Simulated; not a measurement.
**Strain response of BiPd**

Computed with DFT PBEsol, scalar-relativistic, plane waves, PAW. Settings: 420 eV cutoff, 12×12×10 k-mesh, Gaussian smearing of 0.10 eV, no spin polarisation.

Starting point, cell and atoms relaxed:

```
Bi Pd
1.0
     4.25456    0.00000    0.00000
    -2.12728    3.68455    0.00000
     0.00000    0.00000    5.64250
Bi Pd
2 2
Direct
  0.33333 0.66667 0.25000
  0.66667 0.33333 0.75000
  0.00000 0.00000 0.00000
  0.00000 0.00000 0.50000
```

Deformation: uniaxial strain along c, with the lengths of a and b and the atoms relaxed and the angles held, all within the symmetry that the strain leaves. Energies are extrapolated to zero smearing.

Spin–orbit coupling is left out, which can shift energies with elements as heavy as these.

Give the structure at -4.5 %.

```
Bi Pd
1.0
     4.33051    0.00000    0.00000
    -2.16526    3.75034    0.00000
     0.00000    0.00000    5.38859
Bi Pd
2 2
Direct
  0.33333 0.66667 0.25000
  0.66667 0.33333 0.75000
  0.00000 0.00000 0.00000
  0.00000 0.00000 0.50000
```
Space group P6_3/mmc (194), 12.0 meV/atom over the relaxed crystal.

Wall times with 4 atoms in the input, where recorded: PBEsol single point, 20 s on one thread of Arm Neoverse V1; PBEsol cell relaxation (6 runs), 2.5 to 3.3 min each on one thread of Intel Xeon Platinum 8259CL (Skylake/Cascade Lake). Each time covers all that its run computed. The hosts were shared, and the program was a development build.
